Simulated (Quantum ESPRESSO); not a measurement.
ScRh3C:

```xyz
5
Lattice="4.0747 0.0000 0.0000 0.0000 4.0747 0.0000 0.0000 0.0000 4.0747" Properties=species:S:1:pos:R:3 pbc="T T T"
Rh    2.0374    2.0374    0.0000
Rh    2.0374    0.0000    2.0374
Rh    0.0000    2.0374    2.0374
Sc    0.0000    0.0000    0.0000
C     2.0374    2.0374    2.0374
```

The cell comes from a database or a generator and needn't be the stable form of this composition.

* Program: Quantum ESPRESSO 7.5
* Task: single point
* Functional: PBE
* Potentials or basis: SSSP 1.3 efficiency PBE
* Cutoff: 816 eV
* Density cutoff: 5987 eV
* k mesh: 7 × 7 × 7
* Occupations: fermi-dirac, width 0.05 eV
* Spin: no spin polarisation

On this cell: pressure 2.4 GPa; largest force zero by symmetry; band gap on the k mesh none (metal or under the smearing width).

The same run follows on a disturbed copy (atoms moved at random, drawn with an rms of 0.05 Å):

```
Rh Sc C
1.0
     4.07473    0.00000    0.00000
     0.00000    4.07473    0.00000
     0.00000    0.00000    4.07473
Rh Sc C
3 1 1
Cartesian
  2.0673 2.0630 0.0208
  2.0596 -0.0123 2.0790
  0.0229 2.0706 2.0253
  0.0141 -0.0022 -0.0105
  2.0276 2.0258 2.0215
```

Problem. What does the disturbed cell give?

Solution. The energy (extrapolated to zero smearing) moves by +4.0 meV/atom; pressure 2.6 GPa; largest force 0.370 eV/Å; band gap on the k mesh none (metal or under the smearing width).

Forces on the atoms (eV/Å):
```
Rh  -0.024 -0.129 -0.346
Rh   0.028  0.282 -0.186
Rh  -0.238 -0.179  0.187
Sc   0.043  0.107  0.119
C    0.192 -0.080  0.225
```

Stress tensor (GPa, compression positive):
```
 2.70 -0.02 -0.01
-0.02  2.50 -0.10
-0.01 -0.10  2.72
```

Time and hardware: of two timed runs behind this (PBE single point; inputs of 5 atoms), the shorter needed 63 s of wall time and the longer 9.4 min, on one thread of Arm Neoverse V1. Launch command of the longer: `OMP_NUM_THREADS=1 pw.x -in pw.in > pw.out`. The hosts were shared, so the times are rough.
